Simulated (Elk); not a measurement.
**Doping HfN through the nuclear charge of N**

The nuclei carry fractional charges, and the cell as many electrons: an alchemical model of alloying.

The cell is held:

```
cell (Å)
  0.0000 2.2560 2.2560
  2.2560 0.0000 2.2560
  2.2560 2.2560 0.0000
atom  nuclear charge  fractional position
  1  72.00  0.0000 0.0000 0.0000
  2  7.00  0.5000 0.5000 0.5000
```

The cell is entry 1539404 of the Crystallography Open Database, unrelaxed.

Computed with Elk 11.2.3 (with local patches); functional PBEsol, scalar-relativistic. Settings: a Γ-centred 12×12×12 k mesh, Fermi–Dirac smearing of 0.054 eV, R·Kmax = 7.5, lmax = 8, sphere radii Hf 2.46, N 1.58 bohr, no spin polarisation. Methods: all-electron APW+lo with Dirac cores.

Spin–orbit coupling is left out of the bands (the Dirac cores keep it), which matters for the heavy atoms. Elk's basis wasn't converged run by run.

Atom 2 changes charge, and the electrons follow. A fractional atom takes the basis of the next heavier element. The Hf 4d5/2 level counts as depth below the Fermi level (valence top where gapped). N(EF) comes from the interpolated density of states, gaps from the mesh and a band path.

```json
{"charges": "6.90 (C–N)", "gap (eV)": "0.00", "N(EF), interpolated DOS (states/eV/atom)": "0.29", "sphere electrons − Z, atom 2": "-1.113", "interstitial electrons": "3.306", "Hf 4d5/2 (eV)": "197.39"}
{"charges": "6.95 (C–N)", "gap (eV)": "0.00", "N(EF), interpolated DOS (states/eV/atom)": "0.29", "sphere electrons − Z, atom 2": "-1.102", "interstitial electrons": "3.296", "Hf 4d5/2 (eV)": "?"}
{"charges": "7.00 (N)", "gap (eV)": "0.00", "N(EF), interpolated DOS (states/eV/atom)": "0.31", "sphere electrons − Z, atom 2": "-1.091", "interstitial electrons": "3.286", "Hf 4d5/2 (eV)": "197.57"}
{"charges": "7.40 (N–O)", "gap (eV)": "0.00", "N(EF), interpolated DOS (states/eV/atom)": "0.38", "sphere electrons − Z, atom 2": "-1.001", "interstitial electrons": "?", "Hf 4d5/2 (eV)": "197.96"}
{"charges": "host + 0.40 e on a uniform background", "gap (eV)": "0.00", "N(EF), interpolated DOS (states/eV/atom)": "0.37", "sphere electrons − Z, atom 2": "-1.043", "interstitial electrons": "3.443", "Hf 4d5/2 (eV)": "197.99"}
```

**Question.** Fill in "Hf 4d5/2 (eV)" for the row "6.95 (C–N)".

**Answer.** 197.45.

**Question.** Give the missing entry: row "7.40 (N–O)", column "interstitial electrons".

**Answer.** 3.201.

**Question.** Test the rigid-band picture on the row 6.95 (C–N).

**Answer.** It removes 0.05 electrons a cell. With a mean N(EF) of 0.60 states/eV a cell, rigid bands would move the Fermi level by -0.08 eV. The Hf 4d5/2 level deepens by -0.12 eV. The two needn't agree, since the added charge also shifts the potential at the watched atom.

Time and hardware: 5 timed runs behind this (inputs of 2 atoms) took 34 to 35 s of wall time each (median 35 s), on one thread of Arm Neoverse V1. Launch command: `OMP_NUM_THREADS=1 elk`. The machines were shared with other jobs, which can slow a run.
